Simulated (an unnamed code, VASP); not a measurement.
# Si54BN71 (B_N) in two plane-wave programs, part 2 of 2

Wanted: the spread between two codes on one cell, functional and k mesh. The structure shown is the start of the unnamed-code relaxation below; VASP solves that cell, so the two are compared at the walk's first step.

VASP 6.6.1 and the unnamed code.

So far: The structure; the unnamed code: relaxation, PBEsol.

### Step 3. VASP: single point, PBEsol, start cell

Level of this step: PBEsol, spin-polarised from a ferromagnetic start; plane waves and PAW (Si, N, B) (VASP).

The same cell, functional and mesh now go to VASP, with its own data sets.

Lines of VASP's logs that name or quote its potential files are left out.

The input, INCAR:

```
SYSTEM = Si54BN71
PREC = Accurate
ENCUT = 520
EDIFF = 1E-06
NELM = 200
ISMEAR = 0
SIGMA = 0.01
LREAL = Auto
ALGO = Normal
GGA = PS
NELECT = 573
NBANDS = 384
ISPIN = 2
MAGMOM = 0 0 0 -0 0 -0 0 0 0 0 0 0 0 -0 -0 0 0 0 -0 0 0 -0 -0 -0 0 0 0 0 -0 -0 -0 0.02 0 0 0.02 0 0 0 -0 -0 -0 -0 -0 0 0 0 -0 0 0 -0 -0 0 0.02 0 0.01 0.01 0 0 0 0.03 0 0 0.01 0 0 0 0 0.01 0 0.01 0.01 0 0 0 0.01 0 0.04 0 0.01 0.07 0 0 0.01 0.13 0 0.01 0 0 0.02 0 0 0.08 0 0 0 0 0.01 0 0.05 0.01 0 0.02 0.01 0 0 0.01 0.13 0 0 0.01 0 0.02 0 0 0.08 0 0 0.01 0 0.01 0 0.05 0 0.03 0 0.55
LORBIT = 11
LWAVE = .FALSE.
LCHARG = .FALSE.
ISIF = 2
ISYM = 0
NUPDOWN = 3
LASPH = .TRUE.
GGA_COMPAT = .FALSE.
NCORE = 4
```

The input, POSCAR:

```
Si54BN71
1.0
   11.4366858822      6.6029736727      0.0000000000
  -11.4366858822      6.6029736727      0.0000000000
    0.0000000000      0.0000000000      8.7307673276
Si N B
54 71 1
Direct
    0.0196945888      0.8104203369      0.2494975434
    0.3501660925      0.4695933474      0.2470783975
[... 9 atom lines left out ...]
    0.8576177920      0.5466570787      0.2459894897
[... 1 atom line left out ...]
    0.4557178509      0.3114769391      0.2504703101
[... 2 atom lines left out ...]
    0.6475008548      0.5284000930      0.0886022924
[... 2 atom lines left out ...]
    0.3485125032      0.4714866772      0.5827494662
[... 2 atom lines left out ...]
    0.5503775888      0.6883329385      0.4146837115
    0.8764444168      0.3522631932      0.4203048670
[... 1 atom line left out ...]
    0.4732735950      0.1166291053      0.4167970424
    0.8054780985      0.7900933095      0.4154287778
    0.1896564746      0.2110310234      0.5804742939
[... 1 atom line left out ...]
    0.8633802836      0.5491982700      0.5866012468
[... 1 atom line left out ...]
    0.4562901356      0.3153273587      0.5879566832
[... 2 atom lines left out ...]
    0.6476823373      0.5235284509      0.4146191124
[... 2 atom lines left out ...]
    0.3523618758      0.4696844126      0.9194005176
[... 2 atom lines left out ...]
    0.5437082164      0.6875986770      0.7521397322
    0.8791863095      0.3556462681      0.7533983845
[... 1 atom line left out ...]
    0.4745494457      0.1177220359      0.7479013877
    0.8044830531      0.7856380833      0.7550095831
[... 2 atom lines left out ...]
    0.8602661314      0.5467893046      0.9109810973
[... 1 atom line left out ...]
    0.4571318999      0.3158251423      0.9131095471
[... 2 atom lines left out ...]
    0.6430034906      0.5258300354      0.7503520314
[... 2 atom lines left out ...]
    0.3357142443      0.3365528614      0.2536946544
[... 3 atom lines left out ...]
    0.6637681861      0.6631416934      0.0804137796
[... 7 atom lines left out ...]
    0.4599348395      0.2471530926      0.0832976041
[... 6 atom lines left out ...]
    0.7856465456      0.5433935862      0.0889102837
[... 1 atom line left out ...]
    0.5786984075      0.4575736328      0.2497340632
[... 1 atom line left out ...]
    0.0040008144      0.6671407378      0.5833566294
    0.3376872191      0.3351718926      0.5832480478
[... 3 atom lines left out ...]
    0.6686009214      0.6673206554      0.4217806823
    0.2125070465      0.4534512351      0.5793699237
    0.5438425749      0.1193146959      0.5854741981
    0.8793461042      0.7900022147      0.5777544872
[... 1 atom line left out ...]
    0.4276146092      0.5502392064      0.4172287341
[... 2 atom lines left out ...]
    0.4588809362      0.2417423328      0.4136722311
[... 1 atom line left out ...]
    0.2058746311      0.0879078518      0.5820865234
    0.5395746971      0.7555834277      0.5808913249
    0.8748668088      0.4213555335      0.5785698794
[... 2 atom lines left out ...]
    0.7862358231      0.5396358877      0.4179622321
[... 3 atom lines left out ...]
    0.3325070355      0.3357938269      0.9130984369
[... 3 atom lines left out ...]
    0.6631237117      0.6668367629      0.7516227101
[... 4 atom lines left out ...]
    0.4217837889      0.5435277989      0.7538007546
[... 2 atom lines left out ...]
    0.4572363876      0.2420294627      0.7447574487
[... 6 atom lines left out ...]
    0.7884140133      0.5413364045      0.7477066740
[... 1 atom line left out ...]
    0.5794953105      0.4539829886      0.9127827717
[... 1 atom line left out ...]
    0.5752392407      0.4494063714      0.5807318887
```

The input, KPOINTS:

```
Points of the shifted mesh
1
Reciprocal
 0.2500000000  0.2500000000  0.2500000000 1
```

PAW data sets: Si, N and B (PBE family, release 64).

Launch:

```sh
$ mpirun -np 16 vasp_std
```

Numbers of over 12 decimals in the logs are rounded to 6 here.

Log:

```text
[banner, memory and clock lines left out]
running   16 mpi-ranks, on    1 nodes
[...]
|                                                                             |
|               ----> ADVICE to this user running VASP <----                  |
|                                                                             |
|     You enforced a specific xc type in the INCAR file but a different       |
|     [... a line on the potential file left out ...]
|     I HOPE YOU KNOW WHAT YOU ARE DOING!                                     |
|                                                                             |

 LDA part: xc-table for (Slater+PW92), standard interpolation
 POSCAR, INCAR and KPOINTS ok, starting setup
[...]
entering main loop
       N       E                     dE             d eps       ncg     rms          rms(c)
DAV:   1     0.266203997105E+04    0.26620E+04   -0.28206E+05  1544   0.138E+03
DAV:   2    -0.947008194865E+03   -0.36090E+04   -0.34626E+04  1872   0.298E+02
DAV:   3    -0.120990834074E+04   -0.26290E+03   -0.26036E+03  1888   0.820E+01
DAV:   4    -0.121582515053E+04   -0.59168E+01   -0.58909E+01  1912   0.126E+01
DAV:   5    -0.121597839303E+04   -0.15324E+00   -0.15296E+00  1896   0.197E+00BRMIX: very serious problems
 the old and the new charge density differ
 old charge density:   574.00000 new  573.00000
    0.864E+01
DAV:   6    -0.107948633688E+04    0.13649E+03   -0.49247E+02  1792   0.302E+01    0.398E+01
DAV:   7    -0.107698810374E+04    0.24982E+01   -0.27320E+01  1864   0.746E+00    0.183E+01
DAV:   8    -0.107605966904E+04    0.92843E+00   -0.44641E+00  1872   0.360E+00    0.885E+00
DAV:   9    -0.107589493192E+04    0.16474E+00   -0.19804E+00  1832   0.270E+00    0.332E+00
[...]
DAV:  20    -0.107595629452E+04   -0.47752E-05   -0.12780E-05  1712   0.450E-03    0.654E-03
DAV:  21    -0.107595629602E+04   -0.15065E-05   -0.25439E-06  1200   0.280E-03    0.458E-03
DAV:  22    -0.107595629679E+04   -0.76897E-06   -0.12194E-06  1256   0.167E-03
   1 F= -.10759563E+04 E0= -.10759563E+04  d E =-.720497E-08  mag=     3.0000
```

Hardware: 16 MPI ranks of Intel Xeon Platinum 8259CL at 2.50GHz (Skylake/Cascade Lake), shared host.

Parts of OUTCAR (step 3):

```text
 magnetization (x)
# of ion       s       p       d       tot
------------------------------------------
    1       -0.000  -0.001   0.000  -0.002
    2       -0.000  -0.000   0.000  -0.001
    3       -0.000  -0.000   0.000  -0.000
    4       -0.000  -0.000   0.000  -0.000
    5       -0.000  -0.001   0.000  -0.001
    6       -0.000  -0.000   0.000  -0.001
[...]
124        0.001   0.029   0.000   0.030
  125       -0.000   0.002   0.000   0.002
  126        0.019   0.471   0.000   0.491
--------------------------------------------------
tot          0.072   1.831   0.000   1.904
```

The run ends at a pressure of 1.62 GPa, with forces up to 5.7 eV/Å.

### Step 4. Comparison

Known differences besides the potentials themselves: VASP starts from the moments at which the unnamed code ended; fixed occupations in the unnamed code, narrow Gaussian smearing in VASP; the cutoff is 420 eV in the unnamed code and 520 eV in VASP (PREC = Accurate, projectors in real space); the unnamed code makes its cores anew for this functional, VASP keeps those of its PBE data sets. Total energies have different zeros and are not compared.

Forces on 10 of the 126 atoms, those with the largest forces and the largest differences (eV/Å; atoms numbered as in POSCAR):

```
atom        unnamed x, y, z           VASP x, y, z
 Si2   -1.037, 2.241, 1.578   -1.060, 2.244, 1.590
Si24   0.918, 0.399, -2.594   0.930, 0.384, -2.617
Si32  0.688, -5.255, -2.060  0.692, -5.263, -2.078
Si35  -0.678, 2.465, -1.781  -0.684, 2.471, -1.773
Si53    0.569, 2.449, 1.313    0.583, 2.470, 1.308
Si54   -0.092, 2.135, 2.002   -0.084, 2.139, 2.005
 N75  -0.482, 0.055, -2.833  -0.492, 0.050, -2.855
 N96   -0.950, 0.739, 2.182   -0.964, 0.748, 2.208
N103   2.835, -0.879, 0.220   2.857, -0.886, 0.221
N122  -1.351, -0.224, 0.541  -1.388, -0.244, 0.535
```

The forces differ by 10 meV/Å r.m.s., which is 0.9 % of the r.m.s. force of 1.140 eV/Å (both taken over all components). Moments aren't recorded for both runs of this pair, so they may hold unlike magnetic states. The cell carries a charge of +1 e against a uniform background, so its pressure also hangs on how the neutralising background is counted, and in a defect's cell a gap may be the spacing between its levels.

### Step 5. Summary of results

- r.m.s. force difference (single point, PBEsol, start cell): 0.90 % of the r.m.s. force

**Reading.** The r.m.s. force difference is 0.90 % of the r.m.s. force (single point, PBEsol, start cell), within the 3 % picked in this series as the mark of a large difference. VASP runs on this material, other cells and data sets included, that failed, so that no pair exists: single point, PBEsol (timeout). Such differences can come from data sets, numerical settings and the points named under the comparisons, not from the functional's error against experiment.

[Lines on the potential files, build, host, timing and source positions are cut from VASP's logs without a mark.]

[Logs are printed without paths, hosts, clocks, repeated set-up lines and the standing remarks that a program may print on its own settings, such as how far it seeks lower states.]

[Hosts, paths, dates, database ids (printed as entryN), source tags and the programs' standing remarks are cut or masked in the printed files.]

[VASP runs that did not converge can be left out without a line of their own.]
